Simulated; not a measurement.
# Al₉Si₂BO₁₉: field gradients at two levels of theory

Cell: a computed structure from the Materials Project (it need not be an observed phase).

Space group Cm (No. 8); a = 15.1716, b = 5.7934, c = 7.6762 Å, β = 92.37°.

```csv
site,Wyckoff,site symmetry,x,y,z
Al1,2a,m,0.5507,0.0000,0.1672
Al2,2a,m,0.4382,0.0000,0.6857
Al3,4b,1,0.6218,0.7568,0.8361
Al5,4b,1,0.3824,0.2467,0.3499
Al7,2a,m,0.7468,0.0000,0.1472
Al8,2a,m,0.2044,0.0000,0.5074
Al9,2a,m,0.7029,0.0000,0.5032
Si10,2a,m,0.2955,0.0000,0.0036
Si11,2a,m,0.0492,0.0000,0.1811
B,2a,m,0.9765,0.0000,0.6367
O13,2a,m,0.5490,0.0000,0.7630
O14,2a,m,0.4555,0.0000,0.2903
O15,2a,m,0.6858,0.0000,0.9443
O16,2a,m,0.3188,0.0000,0.4538
O17,2a,m,0.9507,0.0000,0.2641
O18,2a,m,0.0498,0.0000,0.7479
O19,2a,m,0.1919,0.0000,0.9269
O20,2a,m,0.8057,0.0000,0.3922
O21,4b,1,0.5531,0.7309,0.0550
O23,4b,1,0.4390,0.2904,0.5795
O25,4b,1,0.3090,0.2302,0.1331
O27,4b,1,0.6870,0.7539,0.6282
O29,2a,m,0.3649,0.0000,0.8531
O30,2a,m,0.6513,0.0000,0.2907
O31,2a,m,0.1254,0.0000,0.3334
```

One atom of each set is listed; the run and its k-mesh use a cell of 31 atoms with edges of 8.12, 8.12, 7.68 Å.

First run. Computed with an electronic-structure code: DFT, PBE, plane waves and PAW, scalar-relativistic, 420 eV cutoff, Γ-centred 4×4×3 k-points, Fermi–Dirac smearing 0.02 eV.

```
site  V_zz (10²¹ V/m²)     η
 Al3              1.39  0.61
 Al8              1.18  0.26
Si10             -2.36  0.30
Si11             -1.52  0.19
   B              2.38  0.12
 O14             -4.73  0.14
 O15             -4.55  0.17
 O18              6.75  0.22
 O20             -2.90  0.27
 O23              7.99  0.89
 O27             -5.52  0.38
 O29              8.23  0.02
 O30             -4.69  0.18
 O31              8.30  0.05
```

Second run. The same atoms and settings, except that the functional is r2SCAN and the cutoff is 500 eV.

(1) Given the first result, estimate the second.

Answers

(1) 

| site | V_zz | η | change of V_zz |
| --- | --- | --- | --- |
| Al3 | 1.37 | 0.61 | -0.02 |
| Al8 | 1.13 | 0.23 | -0.05 |
| Si10 | -2.37 | 0.32 | -0.01 |
| Si11 | -1.53 | 0.17 | -0.01 |
| B | 2.54 | 0.12 | +0.16 |
| O14 | -4.55 | 0.10 | +0.18 |
| O15 | -4.46 | 0.13 | +0.09 |
| O18 | 6.86 | 0.20 | +0.11 |
| O20 | -2.93 | 0.21 | -0.03 |
| O23 | 8.08 | 0.87 | +0.09 |
| O27 | -5.27 | 0.41 | +0.25 |
| O29 | 8.01 | 0.01 | -0.22 |
| O30 | -4.56 | 0.21 | +0.13 |
| O31 | 8.16 | 0.08 | -0.14 |

The largest change of V_zz is on O27, from -5.52 to -5.27. In per cent, |V_zz| changes by -4 to -1 on Al, +1 on Si, +7 on B, -4 to +2 on O (all sites that start above 0.5). The table leaves out 11 of the 25 sites, with |V_zz| up to 7.22; their tensors move by 0.19 at most along any direction. The statements above cover all sites.

For the second run: At this cell the r2SCAN pressure is -6 GPa, so with r2SCAN the cell would shrink if it were relaxed. The entry's cell may itself be off. The largest force is 0.4 eV/Å, so the atoms aren't at the calculated equilibrium and relaxing them would move these values. With these PAW files V_zz is typically within 2 to 3 % of all-electron values, but misses above 10 % occur on Al.

Time and hardware: of two timed runs behind this (inputs of 31 atoms), the shorter took 2.2 min of wall time and the longer 4 min, on one thread of Arm Neoverse V1. Launch command: `dft run input.yaml --threads 1 --pin off --max-ram 2560MiB --backend cpu --events-out ev --progress --plain --runs-dir out`. The hosts were shared, and the program was a development build.
